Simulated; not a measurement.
Straining In₂Bi

These are results of an electronic-structure code, DFT r2SCAN, scalar-relativistic, plane waves, PAW, not measurements. (500 eV cutoff, 6×6×6 k-mesh, Gaussian smearing of 0.10 eV, no spin polarisation)

The relaxed crystal:

```xyz
6
Lattice="5.6412 0.0000 0.0000 -2.8206 4.8855 0.0000 0.0000 0.0000 6.3594" Properties=species:S:1:pos:R:3 pbc="T T T"
In    0.0000    0.0000    0.0000
In    0.0000    0.0000    3.1797
In    0.0000    3.2570    4.7695
In    2.8206    1.6285    1.5898
Bi    0.0000    3.2570    1.5898
Bi    2.8206    1.6285    4.7695
```

Deformation: biaxial strain in the a-b plane, with the length and tilt of c and the atoms relaxed, all within the symmetry that the strain leaves. Energies are extrapolated to zero smearing.

Spin–orbit coupling is left out, which can shift energies with elements as heavy as these.

```csv
strain (%),ΔE (meV/atom),a (Å),b (Å),c (Å)
-4.5,10.2,5.387,5.387,6.823
-3.0,4.0,5.472,5.472,6.661
-1.5,1.9,5.557,5.557,6.484
+0.0,0.0,5.641,5.641,6.359
+1.5,2.0,5.726,5.726,6.297
+3.0,10.0,5.810,5.810,6.267
+4.5,23.9,5.895,5.895,6.246
```

Task: What stiffness (1/V) d²E/dε² at zero strain does a cubic fit over all points give?

Result: A cubic fit gives (1/V) d²E/dε² = 92 GPa at zero strain (twice the biaxial modulus).

Task: How does the free axis c answer a small strain?

Result: Between the innermost points its strain is -0.98 times the applied one.

Wall time of the runs with 6 atoms in the input, where recorded: r2SCAN single point, 26 s; r2SCAN cell relaxation (6 runs), 83 s to 3.6 min each. They ran on one thread of Arm Neoverse V2. Launch command: `dft run input.yaml --threads 1 --pin off --max-ram 2560MiB --backend cpu --events-out ev --progress --plain --runs-dir out`. This isn't a like-for-like benchmark. The hosts were shared with other jobs. The program was a development build.
